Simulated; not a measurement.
**GaN (F-43m): r²SCAN against PBEsol and LDA**

```yaml
crystal:
  lattice:
    - [0.00000, 2.24894, 2.24894]
    - [2.24894, 0.00000, 2.24894]
    - [2.24894, 2.24894, 0.00000]
  atoms:
    - { symbol: Ga, position: [0.00000, 0.00000, 0.00000] }
    - { symbol: N, position: [0.25000, 0.25000, 0.25000] }
```

This cell (11.37 Å³ an atom) was relaxed by PAW under r²SCAN, and each functional gets its own cell relaxed so. Quantity: elastic moduli (Hill averages, relaxed ions; θ_D from sound speeds over directions). The structure is a database entry and needn't be the stable phase.

Runs: (1) r²SCAN, all-electron LAPW, scalar-relativistic; k mesh 10×10×10, strains of ±0.003, fixed occupations, basis error target 1 meV/atom. (2) PBEsol, all-electron LAPW, scalar-relativistic; k mesh 8×8×8, strains of ±0.008, fixed occupations, basis error target 1 meV/atom. (3) LDA, all-electron LAPW, scalar-relativistic; k mesh 8×8×8, strains of ±0.003, fixed occupations, basis error target 1 meV/atom.

Under r²SCAN: B = 197 GPa, G = 113 GPa, C11 = 284 GPa, C44 = 161 GPa, ν = 0.259, θ_D = 622 K.

Problem. Which way does PBEsol move the volume, and by how much?

Solution. a = 4.498 Å, 11.38 Å³ an atom: the same within 0.1 %.

Problem. What does PBEsol give for these quantities?

Solution. 

```csv
quantity,r²SCAN,PBEsol,change
B,197 GPa,188 GPa,-4 %
G,113 GPa,106 GPa,-6 %
C11,284 GPa,271 GPa,-5 %
C44,161 GPa,152 GPa,-6 %
ν,0.259,0.263,+1 %
θ_D,622 K,604 K,-3 %
```

Problem. Which way does LDA move the volume, and by how much?

Solution. a = 4.455 Å, 11.06 Å³ an atom: 2.8 % smaller.

Problem. What does LDA give for these quantities?

Solution. 

```
quantity   r²SCAN      LDA     change
       B  197 GPa  203 GPa       +3 %
       G  113 GPa  112 GPa  under 1 %
     C11  284 GPa  290 GPa       +2 %
     C44  161 GPa  161 GPa  under 1 %
       ν    0.259    0.267       +3 %
     θ_D    622 K    618 K  under 1 %
```

Keep in mind: constants at zero field, no piezoelectric stiffening; this zinc-blende form is metastable at ambient conditions.

Wall-clock times with 2 atoms in the input: LDA elastic-constant run, 3.2 min; PBEsol elastic-constant run, 3.5 min; r2SCAN elastic-constant run, 13 min. They ran on one thread of Arm Neoverse V1. Launch command: `dft run input.yaml --threads 1 --pin off --max-ram 2560MiB --backend cpu --events-out ev --progress --plain --runs-dir out`. This isn't a like-for-like benchmark. The hosts were shared with other jobs. The program was a development build.
